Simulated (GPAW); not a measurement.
## SiC (Moissanite) in GPAW: the effect of target pressure

The system is SiC (Moissanite).

```
Si C
1.0
     3.07600    0.00000    0.00000
    -1.53800    2.66389    0.00000
     0.00000    0.00000    5.04800
Si C
2 2
Cartesian
  1.5380 0.8880 2.5240
  0.0000 1.7759 0.0000
  1.5380 0.8880 4.4675
  0.0000 1.7759 1.9435
```

Alike in all runs:

| Item | Value |
| --- | --- |
| Program | GPAW 26.7.0 |
| Task | relaxation of cell and atoms |
| Functional | PBEsol |
| Potentials or basis | PAW data sets generated in the run's folder for this functional |
| Cutoff | 800 eV |
| Basis | pw |
| k mesh | 7 × 7 × 4 |
| Occupations | fermi-dirac, width 0.05 eV |
| Spin | no spin polarisation |

Each run relaxes the cell or the atoms first.

```tsv
target pressure	target pressure	relaxed volume (Å³/atom)	gap on the mesh (eV)
0 GPa	-	10.39	2.45
2 GPa	2 GPa	10.30	2.43
5 GPa	5 GPa	?	?
10 GPa	10 GPa	9.98	2.38
20 GPa	20 GPa	9.63	2.32
30 GPa	30 GPa	9.32	2.27
```

Problem. What does the run with target pressure 5 GPa give?

Solution. Relaxed volume 10.18 Å³/atom; gap on the mesh 2.42 eV.

Worked out: In Murnaghan's law V^(-B') rises as a straight line in P. The other rows fit best with B' = 2.9, V0 = 10.39 Å³/atom and B0 = 235 GPa, which gives 10.18 Å³/atom at 5 GPa, against the run's 10.18. A straight line through the other rows of the gap on the mesh, of slope -0.00595 eV per GPa, gives 2.41 eV, against the run's 2.42.

Caveats: the real-space grid changes only in steps as the cell moves; an odd mesh through Γ misses points on the zone boundary, where band edges often lie.

Time and hardware: 6 timed runs behind this (PBEsol cell relaxation; inputs of 4 atoms) took 86 s to 1.9 min of wall time each (median 1.7 min), on one thread of Arm Neoverse V1. The hosts were shared with other jobs, which can slow a run.
